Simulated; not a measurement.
# CoTe (P6_3/mmc): further runs on one cell

Aim: for CoTe (P6_3/mmc) in the cell below, make these runs: field gradients and densities at the nuclei; the cell as listed in the source.

Method: DFT PBE, scalar-relativistic, plane waves, PAW.

## (1) The structure to begin with

Symmetry: P6_3/mmc, No. 194, hexagonal system. Conventional cell: a = 3.913 Å, b = 3.913 Å, c = 5.293 Å, α = 90.00°, β = 90.00°, γ = 120.00°. Around Co (site symmetry -3m) lie 6 Te at 2.62 Å and 2 Co at 2.65 Å. Te (site symmetry -6m2) has 6 Co at 2.62 Å as nearest neighbours.

As a file:

```
CELL_PARAMETERS angstrom
3.91266 0.00000 0.00000
-1.95633 3.38846 0.00000
0.00000 0.00000 5.29301
ATOMIC_POSITIONS crystal
Co 0.00000 0.00000 0.00000
Co 0.00000 0.00000 0.50000
Te 0.33333 0.66667 0.25000
Te 0.66667 0.33333 0.75000
```

An earlier run at PBE left this cell at 17.544 Å³/atom and 0.01 GPa (10×10×6 mesh).

## (2) Field gradients and densities at the nuclei

input.yaml reads:

```yaml
crystal:
  lattice:
    - [3.9126599182, 0.0, 0.0]
    - [-1.9563299591, 3.3884628855, 0.0]
    - [0.0, 0.0, 5.2930115663]
  atoms:
    - { symbol: Co, position: [0.0, 0.0, 0.0] }
    - { symbol: Co, position: [0.0, 0.0, 0.5] }
    - { symbol: Te, position: [0.3333333333, 0.6666666667, 0.25] }
    - { symbol: Te, position: [0.6666666667, 0.3333333333, 0.75] }
basis:
  ecutwfc: 420
  ecutrho_ratio: 4
kpoints:
  mp_grid: { grid: [10, 10, 6] }
hamiltonian:
  xc: pbe
scf:
  occupations: { method: gaussian, width: 0.05 }
output:
  forces: true
  stress: true
  eigenvalues: true
  efg: { contact_densities: true, quadrupole_moments_barn: { Co: 0.42 } }
```

On the command line:

```console
> dft run input.yaml --threads 2 --pin off --max-ram 5120MiB --backend cpu --events-out ev --progress --plain --runs-dir out
```

The program printed, cut to the lines that bear on the results:

```text
Warning: RAYON_NUM_THREADS=2 ignored (pool sized by the plan → 2); use --threads N
Te: output.efg is read without spin–orbit coupling, which moves field gradients at and beside such atoms by some per cent and up to a factor of two; PAW files take it under magnetization.noncollinear and magnetization.spin_orbit
[...]
Pseudopotentials: kind: paw
Pseudopotential: Co, paw, valence charge 17, recommended cutoff 420 eV (normal), Co.paw
Pseudopotential: Te, paw, valence charge 16, recommended cutoff 420 eV (normal), Te.paw
Functional definition: PBE
[...]
Crystal: 4 atoms, lattice volume = 70.174 Å³
Basis set: ecut = 420 eV, 1385 PW (Γ), exchange–correlation on 54×54×72 points (8 copies of the dense FFT grid, shifted against one another)
Bands: 40, of which v1, the nominal top of the filled ones, is band 33 counted from 1 (32 counted from 0)
Symmetry: 24 space group operations
Space group: P63/mmc (ITA 194), of the structure as read, at distance tolerance 4.1e-5 Å
k-points: 56 of 600
[...]
SCF iter   1: F=—  HF=-24212.362214 eV  |F-HF|=—  |Δ(HF+E_count)|=         —  Δρ=3.65e-3  dr2=5.51e-3  ethr=1.77e-3  ⟨swp⟩=6.1  Hψ=8593  notcnv=0  defer=5
[...]
SCF iter   7: F=-24212.362180 eV  HF=-24212.362180 eV  |F-HF|=5.74e-9  |Δ(HF+E_count)|=   3.45e-8  Δρ=4.12e-6  dr2=1.44e-8  ethr=1.52e-10  ⟨swp⟩=6.8  Hψ=8457  notcnv=0
[...]
SCF converged after 7 iterations
Free energy (F): -24212.362180 eV
[...]
E sigma→0 (E₀):  -24212.360790 eV
Entropy (-TS):   -0.002779 eV (-0.695 meV/atom)
Fermi energy:    15.727745 eV
[...]
--- Forces (eV/Å), atoms counted from 1 ---
  atom   1  Co     0.00000000    -0.00000000    -0.00000000
  atom   2  Co     0.00000000    -0.00000000     0.00000000
  atom   3  Te    -0.00000000    -0.00000000     0.00000000
  atom   4  Te     0.00000000     0.00000000     0.00000000
[...]
--- Stress (GPa, compression-positive) ---
        0.014028      -0.000000       0.000000
       -0.000000       0.014028      -0.000000
        0.000000      -0.000000       0.006436
  P = ⅓ Tr σ = 0.0115 GPa (0.115 kbar)
--- PAW observables at the nuclei: V_zz in 10²¹ V/m², potentials from the cell's mean, atoms counted from 1 ---
  atom   1  Co V_zz =    +0.777181   η = 0.0000   by run symmetry: allowed   C_q = +7.8927 MHz
            electrostatic potential = -3391.788173 V   contact ρ = 114682.224003 e/Å³
  atom   2  Co V_zz =    +0.777181   η = 0.0000   by run symmetry: allowed   C_q = +7.8927 MHz
            electrostatic potential = -3391.788173 V   contact ρ = 114682.224003 e/Å³
  atom   3  Te V_zz =    +4.590044   η = 0.0000   by run symmetry: allowed
            electrostatic potential = -8653.657448 V   contact ρ = 1468720.922511 e/Å³
  atom   4  Te V_zz =    +4.590044   η = 0.0000   by run symmetry: allowed
            electrostatic potential = -8653.657448 V   contact ρ = 1468720.922511 e/Å³
--- Band table (eV; the first three rows and the last of 56) ---
[...]
```

It took 5.2 s on 2 threads of Arm Neoverse V1, shared host; peak memory 0.47 GiB.

Result: volume 17.544 Å³/atom, pressure 0.01 GPa, metallic.

| site | Vzz (10²¹ V/m²) | η | isotope | CQ (MHz) |
| --- | --- | --- | --- | --- |
| Co1 | 0.777 | 0.00 | 59Co | 7.89 |
| Co2 | 0.777 | 0.00 | 59Co | 7.89 |
| Te3 | 4.590 | 0.00 | - | - |
| Te4 | 4.590 | 0.00 | - | - |

## (3) The cell as listed in the source

Changes to input.yaml since step 2:

```diff
@@ -2,5 +2,5 @@
   lattice:
-    - [3.9126599182, 0.0, 0.0]
-    - [-1.9563299591, 3.3884628855, 0.0]
-    - [0.0, 0.0, 5.2930115663]
+    - [3.886, 0.0, 0.0]
+    - [-1.943, 3.3653747191, 0.0]
+    - [0.0, 0.0, 5.36]
   atoms:
@@ -23,2 +23,3 @@
   eigenvalues: true
+  populations: true
   efg: { contact_densities: true, quadrupole_moments_barn: { Co: 0.42 } }
```

On the command line:

```console
> dft run input.yaml --threads 2 --pin off --max-ram 5120MiB --backend cpu --events-out ev --progress --plain --runs-dir out
```

The program printed, cut to the lines that bear on the results:

```text
Warning: RAYON_NUM_THREADS=2 ignored (pool sized by the plan → 2); use --threads N
Te: output.efg is read without spin–orbit coupling, which moves field gradients at and beside such atoms by some per cent and up to a factor of two; PAW files take it under magnetization.noncollinear and magnetization.spin_orbit
[...]
[... 4 set-up lines as earlier in the session ...]
[...]
Crystal: 4 atoms, lattice volume = 70.097 Å³
Basis set: ecut = 420 eV, 1397 PW (Γ), exchange–correlation on 54×54×72 points (8 copies of the dense FFT grid, shifted against one another)
Bands: 40, of which v1, the nominal top of the filled ones, is band 33 counted from 1 (32 counted from 0)
[... 1 set-up line as earlier in the session ...]
[...]
  P = ⅓ Tr σ = 0.1729 GPa (1.729 kbar)
--- PAW observables at the nuclei: V_zz in 10²¹ V/m², potentials from the cell's mean, atoms counted from 1 ---
  atom   1  Co V_zz =    +1.361020   η = 0.0000   by run symmetry: allowed   C_q = +13.8219 MHz
            electrostatic potential = -3391.801830 V   contact ρ = 114681.931010 e/Å³
  atom   2  Co V_zz =    +1.361020   η = 0.0000   by run symmetry: allowed   C_q = +13.8219 MHz
            electrostatic potential = -3391.801830 V   contact ρ = 114681.931010 e/Å³
  atom   3  Te V_zz =    +5.011708   η = 0.0000   by run symmetry: allowed
            electrostatic potential = -8653.690854 V   contact ρ = 1468719.278119 e/Å³
  atom   4  Te V_zz =    +5.011708   η = 0.0000   by run symmetry: allowed
            electrostatic potential = -8653.690854 V   contact ρ = 1468719.278119 e/Å³
--- Band table (eV; the first three rows and the last of 56) ---
[...]
--- Löwdin populations: 4 sites ---
  site symbol       q [e]
     0     Co     16.7686
     1     Co     16.7686
     2     Te     15.9450
     3     Te     15.9450
  spilling = 0.008680 (of n_electrons = 66.000000)
```

Run time: 6.3 s. Hardware: 2 threads of Arm Neoverse V1, shared host; peak memory 0.49 GiB.

This gives: volume 17.524 Å³/atom, pressure 0.17 GPa, metallic.

| site | Vzz (10²¹ V/m²) | η | isotope | CQ (MHz) |
| --- | --- | --- | --- | --- |
| Co1 | 1.361 | 0.00 | 59Co | 13.82 |
| Co2 | 1.361 | 0.00 | 59Co | 13.82 |
| Te3 | 5.012 | 0.00 | - | - |
| Te4 | 5.012 | 0.00 | - | - |

## (4) Outcome

| quantity | value |
| --- | --- |
| largest field gradient | 4.59 × 10²¹ V/m² at Te3 |
| largest field gradient (listed cell) | 5.01 × 10²¹ V/m² at Te3 |
| pressure at the listed cell | 0.2 GPa |

In words: The listed cell is at this level's equilibrium volume within 0.3 GPa. Spin polarisation wasn't allowed in this run. Spin–orbit coupling is left out, and it can open a gap where p bands of these elements cross.
